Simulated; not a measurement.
**Work and stress of cleavage in InGaAs₂**

Computed with DFT PBEsol, scalar-relativistic, plane waves, PAW. Settings: plane waves to 420 eV, k-mesh 13×13×3 (Γ-centred), Gaussian smearing 0.15 eV. No spin polarisation. Energies are free energies at this smearing, counted from the undisturbed cell; pressure is positive in compression.

The undisturbed cell (relaxed at this level; it needn't be the usual structure):

```xyz
12
Lattice="-2.0765 -3.5966 0.0000 2.0765 -3.5966 0.0000 0.0000 0.0000 20.4240" Properties=species:S:1:pos:R:3 pbc="T T T"
In    0.0000    0.0000   11.4211
In    0.0000   -2.3977   18.2291
In    0.0000   -4.7954    4.6131
Ga    0.0000    0.0000    1.2222
Ga    0.0000   -2.3977    8.0302
Ga    0.0000   -4.7954   14.8382
As    0.0000    0.0000   19.2009
As    0.0000   -2.3977    5.5849
As    0.0000   -4.7954   12.3929
As    0.0000    0.0000    8.7873
As    0.0000   -2.3977   15.5953
As    0.0000   -4.7954    1.9793
```

The cut lies on the cell's a–b face, a (0 0 -1) plane (indices in the standard cell, whose axes needn't be the Cartesian ones shown) of area 14.94 Å², between layers 2.45 Å apart. Vector c is lengthened by d along the normal with the atoms' Cartesian places fixed: one unrelaxed cut a cell. The traction is positive where the two halves pull on each other.

| d (Å) | energy (J/m²) | traction (GPa) |
| --- | --- | --- |
| -0.30 | 0.51 | -41.8 |
| 0.00 | 0.00 | 0.0 |
| 0.25 | 0.17 | 11.5 |
| 0.50 | 0.51 | 14.6 |
| 1.00 | 1.20 | 12.3 |
| 2.00 | 2.00 | 4.3 |
| 3.00 | 2.22 | 0.9 |
| 6.00 | 2.29 | 0.1 |

Question: What are the work of separation and the cleavage stress, and do they fit the universal binding curve?

Answer: The energy levels off near W ≈ 2.29 J/m² (the traction is down to 0.1 GPa), the energy of the two unrelaxed faces, 1.14 J/m² each on average. The largest sampled traction is 14.6 GPa at d = 0.50 Å, and a parabola through it and its two neighbours peaks at σ_max ≈ 15.1 GPa, d ≈ 0.65 Å. The curve E = W[1 − (1 + d/ℓ)exp(−d/ℓ)] peaks in traction at d = ℓ with σ_max = W/(eℓ); with 1 J/m² per Å = 10 GPa this W and σ_max give ℓ = 0.56 Å. A parabola through that curve at the same three d peaks at 0.64 Å, against 0.65 Å here, a fair fit. Real crystals break at far lower stress, because cracks concentrate it, and on the plane of lowest W, which needn't be this one.

The cut is rigid; relaxing the faces lowers these energies and usually the stresses.

In a metal these slopes depend on the k mesh and the smearing.

Cost: 8 runs of about 12 core-minutes in all, on AMD EPYC 9R45 (Zen 5) (shared hosts).